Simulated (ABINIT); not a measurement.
## Sn: equation of state with PBE

Crystal: Sn.

```
CELL_PARAMETERS angstrom
0.00000 3.23334 3.23334
3.23334 0.00000 3.23334
3.23334 3.23334 0.00000
ATOMIC_POSITIONS crystal
Sn 0.75000 0.75000 0.75000
Sn 0.50000 0.50000 0.50000
```

This isn't the form of Sn at room conditions, which is tetragonal (white tin).

```yaml
Program: ABINIT 10.8.3 (patched build)
Task: equation of state
Functional: PBE
Potentials_or_basis: JTH PAW PBE v2.0
Cutoff: 599 eV
k_mesh: 7 × 7 × 7
Occupations: fermi-dirac, width 0.05 eV
Spin: no spin polarisation
```

```yaml
Equilibrium_volume: "36.85 Å³/atom (rough: see the caveat)"
Bulk_modulus: 37 GPa (rough)
```

Energy against volume, from the lowest point:
```
volume (Å³/atom)  energy (meV/atom)
          31.775             102.00
          32.451              72.84
          33.127              49.21
          33.803              30.56
          34.479              16.44
          35.155               6.38
          35.831               0.00
```

Run time: 2.4 min on 1 thread of Arm Neoverse V2, with other jobs on the host, peak memory 0.17 GiB.

Caveat: pressures at fixed basis lie under the slope of the energies; the minimum lies near or beyond the end of the volumes run.
